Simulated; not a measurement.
**RhO₂: do energies and stresses tell the same story?**

The calculation used an electronic-structure code, DFT PBE, scalar-relativistic, plane waves, PAW.

Cutoff 420 eV; k points 8×8×12 on the computed 6-atom cell (Γ-centred); Gaussian smearing, width 0.10 eV; no spin polarisation.

Relaxed cell: P4_2/mnm, a = 4.528 Å, b = 4.528 Å, c = 3.108 Å, α = 90.00°, β = 90.00°, γ = 90.00°, 6 atoms in the primitive cell. Whether it is the stable form of this composition wasn't checked.

Energies at zero smearing and pressures from the stress tensor, at volumes with shape and atoms relaxed:
```
V (Å³/atom) E − E(first) (meV/atom) P (GPa)
      9.348                     0.00    40.45
      9.666                   -67.21    27.60
      9.985                  -110.91    16.77
     10.304                  -134.86     7.67
     10.622                  -142.20     0.02
     10.941                  -135.61    -6.39
     11.260                  -117.38   -11.71
     11.685                   -78.39   -17.38
```

Problem. Check P = −dE/dV between neighbouring volumes, and get the bulk modulus from the pressures alone.

Solution. With 1 eV/Å³ = 160.2 GPa:
```
middle V (Å³/atom)  −ΔE/ΔV (GPa) mean P (GPa)
             9.507        33.790        34.024
             9.826        21.974        22.184
            10.144        12.041        12.220
            10.463         3.688         3.843
            10.782        -3.310        -3.188
            11.100        -9.169        -9.054
            11.472       -14.702       -14.550
```

The two differ by 0.23 GPa at most. The mean of two end pressures misses the average over a step by about ΔV² P″/12, up to 0.18 GPa here; with that taken off 0.06 GPa remains. The stress is the derivative of the free energy, not of the energy at zero smearing, and with free energies 0.02 GPa remains. Around V = 10.622 Å³/atom, the two neighbours give B = −V ΔP/ΔV = 10.622 × 14.06 / 0.637 = 234.4 GPa, against B0 = 231.9 GPa from the Birch–Murnaghan fit of the energies.

Spin polarisation was left out, and a magnetic state may lie lower.

A ferromagnetic start lost its moments in a first run, so spin was left out; other magnetic orders weren't tried.

Cost: 9 runs of about 7.8 core-minutes in all, on Arm Neoverse V2 (shared hosts).